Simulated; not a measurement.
# LaAg: a sweep of the smearing

One table from this session's results is given with a row withheld; the runs are named, their logs left out.

Method: DFT, PBEsol, all-electron LAPW, scalar-relativistic.

### The system as given

The structure is tetragonal, space group P4/mmm (No. 123). Conventional cell: a = 3.808 Å, b = 3.808 Å, c = 3.818 Å, α = 90.00°, β = 90.00°, γ = 90.00°. La (site symmetry 4/mmm) is surrounded by 8 Ag at 3.30 Å. Around Ag (site symmetry 4/mmm) lie 8 La at 3.30 Å.

Structure file:

```
CELL_PARAMETERS angstrom
3.80799 0.00000 0.00000
0.00000 3.80799 0.00000
0.00000 0.00000 3.81828
ATOMIC_POSITIONS crystal
La 0.50000 0.50000 0.50000
Ag 0.00000 0.00000 0.00000
```

Structure from a Materials Project entry, not relaxed further.

Atoms are numbered in the order of the input: La1, Ag2.

The first run:

File input.yaml:

```yaml
crystal:
  lattice:
    - [3.80798897, 0.0, 0.0]
    - [0.0, 3.80798897, 0.0]
    - [0.0, 0.0, 3.81828074]
  atoms:
    - { symbol: La, position: [0.5, 0.5, 0.5] }
    - { symbol: Ag, position: [0.0, 0.0, 0.0] }
kpoints:
  mp_grid: { grid: [10, 10, 10] }
scf:
  occupations: { method: fermi_dirac, width: 0.01 }
hamiltonian:
  xc: pbesol
  pseudopotentials: { kind: all_electron, lapw: { basis_error: 0.001 } }
output:
  forces: true
  stress: true
  eigenvalues: true
```

Steps of the session up to this table: With Fermi–Dirac smearing of 0.01 eV; With Fermi–Dirac smearing of 0.28 eV; With Gaussian smearing of 0.05 eV; With Gaussian smearing of 0.2 eV; With tetrahedron filling.

One table of the session follows, with a row left open; its other results are not shown here.

It belongs to the step «The sweep in one table». 

| smearing | energy from the first row (meV/atom) |
| --- | --- |
| Fermi–Dirac smearing of 0.01 eV | 0.00 |
| Fermi–Dirac smearing of 0.28 eV | -3.99 |
| Gaussian smearing of 0.05 eV | -0.01 |
| Gaussian smearing of 0.2 eV | 0.04 |
| tetrahedron filling | ? |

**Question.** Estimate the row for tetrahedron filling.

As computed: energy from the first row (meV/atom): -0.86. In the column «energy from the first row (meV/atom)» it lies between Fermi–Dirac smearing of 0.28 eV (-3.99) and Gaussian smearing of 0.05 eV (-0.01).

Energies are those extrapolated to zero smearing.

Limits of these values: Warnings in the runs' records: band table not solved further, tetrahedron derivatives may miss energy slope.

Timing: 5 timed runs behind this (inputs of 2 atoms) needed 16 to 20 s of wall time each (median 17 s), on one thread (processor not recorded). The program was a development build.
